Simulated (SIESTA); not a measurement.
## CuF2 under changes of volume

One of the cells (16.882 Å³/atom); the others are scaled copies at fixed shape and fractional positions:

```
CELL_PARAMETERS angstrom
3.74701 0.00000 0.00000
0.00000 3.74701 0.00000
0.00000 0.00000 3.60731
ATOMIC_POSITIONS crystal
Cu 0.00000 0.00000 0.00000
F 0.00000 0.50000 0.00000
F 0.50000 0.00000 0.00000
```

The cell comes from a database or a generator and needn't be the stable form of this composition.

| Property | Result |
| --- | --- |
| Program | SIESTA 5.4.2 |
| Functional | LDA |
| Potentials or basis | PseudoDojo 0.4 standard (LDA files) |
| Basis | DZP (energy shift 0.003 Ry; two zetas on semicore shells) |
| Grid cutoff | 800 Ry |
| Energy shift | 0.003 Ry |
| k mesh | 7 × 7 × 7 |
| Occupations | fermi-dirac, width 0.05 eV |
| Spin | no spin polarisation |

```tsv
volume (Å³/atom)	energy over the lowest point (meV/atom)	pressure (GPa)
15.869	0.00	-1.4
16.207	4.73	-3.0
16.545	12.85	-4.5
16.882	23.91	-5.8
17.220	37.61	-7.0
17.558	?	?
17.895	71.61	-8.9
```

What does the run at 17.558 Å³/atom give?

Energy over the lowest point 53.59 meV/atom; pressure -8.0 GPa.

Worked out: A Birch-Murnaghan fit of order 3 (a polynomial in V^(-2/3)) to the other rows has its minimum at 15.63 Å³/atom, just outside them, with B0 = V·E''(V) = 92 GPa and B' = 4.9 at fixed shape and positions, which overstates the stiffness. It gives 53.63 meV/atom at 17.558 Å³/atom, against the run's 53.59, and -dE/dV = -8.1 GPa, against -8.0.

Energies are extrapolated to zero smearing.

Caveats: short orbitals over semicore shells can move pressures by several GPa; the basis of atomic orbitals isn't converged, which shifts pressures, moduli and gaps; an odd number of electrons without spin polarisation forces a metal; a magnetic or distorted state may lie lower; the run has no spin polarisation.

Run times: 7 timed runs behind this (LDA single point; inputs of 3 atoms) needed 17 to 20 s of wall time each (median 19 s), on one thread of Intel Xeon 6975P-C (Granite Rapids). Launch command of the longest: `siesta CuF2.fdf > CuF2.out 2>&1`. The hosts were shared with other jobs.
